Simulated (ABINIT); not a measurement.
CaC2:

```
Ca C
1.0
    -1.93430    1.93430    3.20211
     1.93430   -1.93430    3.20211
     1.93430    1.93430   -3.20211
Ca C
1 2
Cartesian
  0.0000 0.0000 0.0000
  0.0000 0.0000 2.5752
  0.0000 0.0000 3.8290
```

The cell comes from a database or a generator and needn't be the stable form of this composition.

Base run:

| Item | Value |
| --- | --- |
| Program | ABINIT 10.8.3 (patched build) |
| Functional | TB-mBJ |
| Potentials or basis | JTH PAW LDA v2.0 |
| Cutoff | 626 eV |
| k mesh | 10 × 10 × 10 |
| Occupations | fermi-dirac, width 0.05 eV |
| Spin | no spin polarisation |

Its results: band gap on the k mesh 2.49 eV, indirect (least direct gap 3.23 eV).

Task: After a change of settings the same cell gave: band gap on the k mesh 1.60 eV, indirect (least direct gap 2.66 eV). Which change was it?
A. functional from TB-mBJ to LDA; cutoff from 626 eV to 517 eV; fine-grid cutoff from 1224.51 eV to 1034.03 eV
B. functional from TB-mBJ to r2SCAN; potentials or basis from JTH PAW LDA v2.0 to JTH PAW PBE v2.0
C. functional from TB-mBJ to PBEsol; potentials or basis from JTH PAW LDA v2.0 to PseudoDojo NC SR PBEsol v0.4.1 standard; cutoff from 626 eV to 1116 eV

Result: B.

Caveats: the atomic spheres overlap; the constant c of TB-mBJ comes from the pseudo density here, which moves gaps by up to 0.3 eV between sets of potentials (some runs).

Wall-clock times with 3 atoms in the input: LDA band structure, 14 s; PBEsol band structure, 57 s; r2SCAN band structure, 72 s; TB-mBJ band structure, 4.7 min. They ran on 4 MPI ranks of Arm Neoverse V1 or Intel Xeon 6975P-C (Granite Rapids). Launch command: `mpirun --bind-to none -np 4 abinit run.abi > log 2>&1`. Each time covers all that its run computed. The hosts were shared with other jobs.
